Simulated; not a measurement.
# Computed properties of NbInO₄ (P2/c)

All numbers come from an electronic-structure code. (Simulation; no magnetic order is allowed.)

Structure: a 12-atom cell of NbInO₄ (P2/c) from a materials database, at its r2SCAN minimum. The symmetry is P2/c (No. 13, monoclinic); a = 4.858 Å, b = 5.797 Å, c = 5.153 Å, β = 91.0° in the conventional setting, 12.09 Å³ an atom. Around Nb lie 6 O at 1.88–2.16 Å; around In lie 6 O at 2.12–2.24 Å; around O lie 1 Nb at 1.88 Å and 2 In at 2.16–2.24 Å; around O lie 2 Nb at 1.98–2.16 Å and 1 In at 2.12 Å.

```cif
data_structure
_symmetry_space_group_name_H-M 'P2/c'
_symmetry_Int_Tables_number 13
_cell_length_a 4.8584
_cell_length_b 5.7973
_cell_length_c 5.1534
_cell_angle_alpha 90.000
_cell_angle_beta 91.018
_cell_angle_gamma 90.000
_cell_volume 145.13
loop_
_atom_site_label
_atom_site_type_symbol
_atom_site_symmetry_multiplicity
_atom_site_Wyckoff_symbol
_atom_site_fract_x
_atom_site_fract_y
_atom_site_fract_z
_atom_site_occupancy
Nb1 Nb 2 e 0.00000 0.82176 0.75000 1
In1 In 2 f 0.50000 0.31881 0.75000 1
O1 O 4 g 0.25967 0.38119 0.40154 1
O2 O 4 g 0.21490 0.89735 0.43849 1
```

Band edges at fixed r2SCAN geometry:
```tsv
level	k mesh	gap (eV)	kind	edges	least direct gap (eV)
PBE+SOC	6×4×6	3.27	indirect	(0.318, 0, -0.255) → (0.161, 0, 0.479)	3.40
r2SCAN	6×4×6	3.77	indirect	(0.318, 0, -0.255) → (0.161, 0, 0.479)	3.88
HSE06	4×4×4	4.81	indirect	(0.318, 0, -0.255) → (0.161, 0, 0.479)	4.94
PBE0	4×4×4	5.57	indirect	(0.318, 0, -0.255) → (0.161, 0, 0.479)	5.69
```
Wave cutoffs: 420 eV, 500 eV (r2SCAN).
Points off the special ones are mesh points or PBE's searched band edges, reused at the other levels. PBE's own run along the path (3.29 eV) came before the search for the edges and missed one, so it isn't listed.

With HSE06 the valence top lies at k = (0.318, 0, -0.255) and the conduction bottom at k = (0.161, 0, 0.479), 4.81 eV higher; the smallest vertical gap, at Z, is 4.94 eV.

All these functionals give a gap of the same kind, indirect.

r2SCAN (ground state on 4×4×4): The electronic dielectric tensor ε∞ is a tensor with principal values 4.62, 4.81, 5.08. Born charges, averaged over directions: Nb +6.15, In +3.98, O -2.56 to -2.51 e. The program notes that the ground state's band table doesn't vouch for all the bands that the response reads.

Only the levels marked +SOC include spin-orbit coupling.

Coordinates of k points refer to the reciprocal vectors of the primitive cell of the runs.

The meshes of the hybrids are coarse, so their gaps aren't converged to the digits shown.

Timing: 8 timed runs behind this (inputs of 12 atoms) took 3.4 s to 1.7 min of wall time each (median 19 s), on one NVIDIA H100 GPU, with 2 threads of AMD EPYC 7R13 (Zen 3). Among them: r2SCAN single point, 3.4 s; PBE relaxation, 7.5 s; PBE band structure, 13 s; r2SCAN relaxation, 16 s; HSE06 single point, 83 s; PBE0 single point, 1.7 min. Each time covers all that its run computed. The hosts were shared, so the times are rough. The program was a development build.
